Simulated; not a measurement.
The system is MnSe.

```
CELL_PARAMETERS angstrom
0.00000 2.73429 2.73429
2.73429 0.00000 2.73429
2.73429 2.73429 0.00000
ATOMIC_POSITIONS crystal
Se 0.50000 0.50000 0.50000
Mn 0.00000 0.00000 0.00000
```

The cell is a database's computed one.

Program: an electronic-structure code. Alike in all runs: cell as given; cutoff (eV) 232; smearing fermi-dirac 0.05 eV; basis error allowed 0.001 eV/atom.

Problem. Order these runs on this cell by their pressure, lowest first.
A. level PBEsol+U; potentials or basis all-electron LAPW, scalar-relativistic; spin collinear, ferromagnetic start; U Mn d U = 2 eV; k mesh 8 × 8 × 8
B. level PBEsol+U; potentials or basis all-electron LAPW, scalar-relativistic; spin collinear, ferromagnetic start; U Mn d U = 4 eV; k mesh 8 × 8 × 8
C. level PBEsol+U; potentials or basis all-electron LAPW, scalar-relativistic; spin collinear, ferromagnetic start; U Mn d U = 6 eV; k mesh 8 × 8 × 8
D. level LDA; potentials or basis all-electron LAPW, relativistic spinors; spin non-collinear, ferromagnetic start, SOC; k mesh 6 × 6 × 6

Solution. D (-10.1 GPa), A (-1.5 GPa), B (0.3 GPa), C (1.9 GPa).

Caveats: the magnetic state may not be the lowest; a cell with one magnetic atom can't hold antiferromagnetic order, which such compounds often take; U is the effective U less J, on atomic orbitals that reach past the spheres (some runs); the k mesh is thin for a metal, which can move the energy by tens of meV per atom (some runs).

Not every run made on this cell is shown here.

Run times: 4 timed runs behind this (inputs of 2 atoms) took 9.5 to 65 s of wall time each, on 2 threads of Arm Neoverse V1 or Arm Neoverse V2. For example: LDA band structure with spin-orbit coupling, 65 s. Launch command: `dft run input.yaml --threads 2 --pin off --max-ram 6144MiB --backend cpu --events-out ev --progress --plain --runs-dir out`. The hosts were shared, and the program was a development build.
